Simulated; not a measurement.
## GaAsO4 — ⁷⁵As nuclear quadrupole resonance

Cell: a measured structure from the Crystallography Open Database (COD), its atoms then relaxed with PBE in this cell.

```cif
data_GaAsO4
_symmetry_space_group_name_H-M 'P3_121'
_symmetry_Int_Tables_number 152
_cell_length_a 5.0400
_cell_length_b 5.0400
_cell_length_c 11.4080
_cell_angle_alpha 90.000
_cell_angle_beta 90.000
_cell_angle_gamma 120.000
loop_
_atom_site_label
_atom_site_type_symbol
_atom_site_symmetry_multiplicity
_atom_site_Wyckoff_symbol
_atom_site_fract_x
_atom_site_fract_y
_atom_site_fract_z
Ga Ga 3 a 0.4490 0.0000 0.3333
As As 3 b 0.4486 0.0000 0.8333
O7 O 6 c 0.3934 0.3191 0.3811
O13 O 6 c 0.3943 0.2968 0.8703
```

One atom of each set is listed.

Computed with an electronic-structure code: DFT, PBE, plane waves and PAW, scalar-relativistic, 420 eV cutoff, Γ-centred 5×5×2 k-points, Fermi–Dirac smearing 0.02 eV.

⁷⁵As: I = 3/2, Q = 311.0 mb (year-2017 value). Static lattice, zero field.

**Question.** At which frequencies do the ⁷⁵As NQR lines lie?

**Answer.** For I = 3/2 there is one line, ν = (|C_Q|/2)(1 + η²/3)^½.

```tsv
site	atoms	V_zz (10²¹ V/m²)	C_Q (MHz)	η	line frequencies (MHz)
As	3	-0.65	-4.91	0.68	2.64
```

Run time: a run of the calculation behind this (18 atoms in its input) needed 57 s of wall time on one thread of Intel Xeon 6975P-C (Granite Rapids). The command was `dft run input.yaml --threads 1 --pin off --max-ram 2560MiB --backend cpu --events-out ev --progress --plain --runs-dir out`. The host was shared, so the time is rough. The program was a development build.
